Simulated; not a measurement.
# Point defect: Cu interstitial in SiO₂

The calculation used DFT PBE, scalar-relativistic, plane waves, PAW. (420 eV cutoff, 2×2×2 k-mesh, shifted by half a step, Gaussian smearing of 0.01 eV, collinear spin)

Host crystal, relaxed:

```xyz
9
Lattice="5.0184 0.0000 0.0000 -2.5092 4.3461 0.0000 0.0000 0.0000 5.5095" Properties=species:S:1:pos:R:3 pbc="T T T"
Si   -1.1954    2.0706    1.8365
Si    1.3138    2.2755    0.0000
Si    2.3909    0.0000    3.6730
O    -1.0720    3.2333    2.9695
O     0.8269    3.6578    4.8060
O     0.2451    1.8010    1.1330
O     1.4372    1.1128    4.3765
O     2.7543    2.5450    0.7035
O     3.3362    0.6883    2.5400
```

Supercell of 27 atoms, rows in host cell vectors: -1 0 1; 0 -1 1; 1 1 1. Atoms relax at the host's cell from a start displaced at random by 0.06 Å near the defect, so other minima may exist. The cell is small, so energies carry finite-size errors of tenths of an eV. The host's Kohn–Sham gap is 5.68 eV. Atoms are taken from and returned to the elements' standard states. Charged cells are corrected for image charges with the computed static dielectric tensor (mean 4.6) and aligned with the host's potential at far atoms (alignment terms reach 0.56 eV; the program doubts the alignment in some charges, where it is up to 0.56 eV). No band-filling term is added, and the Fermi level counts from the host's valence band top.

Starting moments were lost in some runs.

Defect: Cu interstitial set at (0.000, 0.333, 0.833) of the host cell. In charges +1, 0 some atom moved by up to 1.4 Å, so the relaxed defect can differ in kind from the start. Before relaxation its nearest neighbours are 2 O at 2.31 Å, 2 O at 2.35 Å, 2 O at 2.42 Å, 2 Si at 2.48 Å.

```tsv
charge	E_f at the valence band top (eV)	over the neutral state (eV)	moment (μB)	largest move (Å)	atoms near the site
+1	-0.34	-4.86	0.00	1.41	1 O at 1.91 Å, 1 O at 1.92 Å
0	4.51	0.00	1.00	0.87	1 O at 2.06 Å, 1 O at 2.22 Å, 1 Si at 2.41 Å, 1 O at 2.68 Å, 1 O at 2.75 Å, 1 Si at 2.79 Å, 2 O at 2.97 Å
```

Among the charges computed the stable one is +1 at the valence band top, changing to 0 at 4.86 eV. Other sites of the defect weren't tried.

Run times: 6 of the runs behind this took 1.4 s to 6.8 min of wall time each (median 22 s), on 1 to 4 threads of Arm Neoverse V1 or Intel Xeon at 2.5 GHz (Skylake/Cascade Lake), where recorded. Among them: PBE single point (27 atoms), 2.4 s on 4 threads; PBE relaxation (2 runs, 28 atoms), 3 to 6.8 min each on 4 threads. Launch command of the longest: `dft run input.yaml --threads 4 --pin off --max-ram 10240MiB --backend cpu --events-out ev --progress --plain --runs-dir out`. Each time covers all that its run computed. Some machines were shared, and the program was a development build.
